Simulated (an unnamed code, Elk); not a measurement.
HgPt: Fourier components of the all-electron density

```xyz
2
Lattice="2.9710 0.0000 0.0000 0.0000 2.9710 0.0000 0.0000 0.0000 3.8250" Properties=species:S:1:pos:R:3 pbc="T T T"
Hg    0.0000    0.0000    0.0000
Pt    1.4855    1.4855    1.9125
```

Atom numbers follow the list: Hg1, Pt2.

The geometry is COD entry 1523215, unchecked; take it as a test cell.

No spin–orbit coupling, which matters for the heavy atoms here.

Method: Elk 11.2.3 with local patches, DFT, PBE, all-electron APW+lo, Dirac cores, scalar-relativistic bands.

Numerical set-up: a Γ-centred 11×11×9 k mesh, Fermi–Dirac smearing of 0.0544 eV, R·Kmax = 8 on the mean sphere radius, lmax = 10, no spin polarisation; the unnamed code's LAPW agrees with Elk's plain run of this crystal in finding no gap (where the two part, Elk's levels and gaps are left out).

|F| is in electrons for the cell listed above (2 atoms), for atoms at rest (no thermal factor, no anomalous dispersion); h k l refer to that cell's reciprocal vectors, one member of each set of equal d and |F|.

```tsv
h k l	count	d (Å)	sin θ/λ (1/Å)	F modulus (e)
0 0 1	2	3.8250	0.131	1.78
1 0 0	4	2.9710	0.168	1.81
0 1 1	8	2.3464	0.213	131.91
1 -1 0	4	2.1008	0.238	127.95
0 0 2	2	1.9125	0.261	124.27
1 1 1	8	1.8414	0.272	?
0 1 -2	8	1.6081	0.311	1.65
0 2 0	4	1.4855	0.337	113.48
1 -1 -2	8	1.4142	0.354	111.21
2 0 1	8	1.3847	0.361	1.51
2 1 0	8	1.3287	0.376	1.44
0 0 3	2	1.2750	0.392	1.45
2 1 -1	16	1.2551	0.398	105.47
2 0 -2	8	1.1732	0.426	102.09
1 0 -3	8	1.1717	0.427	102.03
1 -2 -2	16	1.0912	0.458	1.33
1 -1 3	8	1.0900	0.459	1.33
2 2 0	4	1.0504	0.476	96.50
2 -2 -1	8	1.0129	0.494	1.25
0 3 0	4	0.9903	0.505	1.33
0 2 3	8	0.9675	0.517	1.27
3 0 1	8	0.9587	0.522	?
0 0 4	2	0.9563	0.523	91.63
1 3 0	8	0.9395	0.532	90.66
2 -2 2	8	0.9207	0.543	89.61
1 -2 -3	16	0.9200	0.544	89.55
1 3 -1	16	0.9124	0.548	?
0 1 4	8	0.9103	0.549	1.23
0 3 -2	8	0.8794	0.569	1.27
1 -1 4	8	0.8703	0.574	86.67
```

**Question.** Fill in the row 3 0 1.

**Answer.** |F| = 91.69 e.

**Question.** Fill in the row 1 3 -1.

**Answer.** |F| = 1.26 e.

**Question.** Fill in the row 1 1 1.

**Answer.** |F| = 1.72 e.

**Question.** What is F(000)?

**Answer.** The number of electrons in the cell, 158.

Wall-clock with 2 atoms in the input: unnamed code, 2 min on one thread (processor not recorded). Time covers all that its run computed. The unnamed code was a development build.
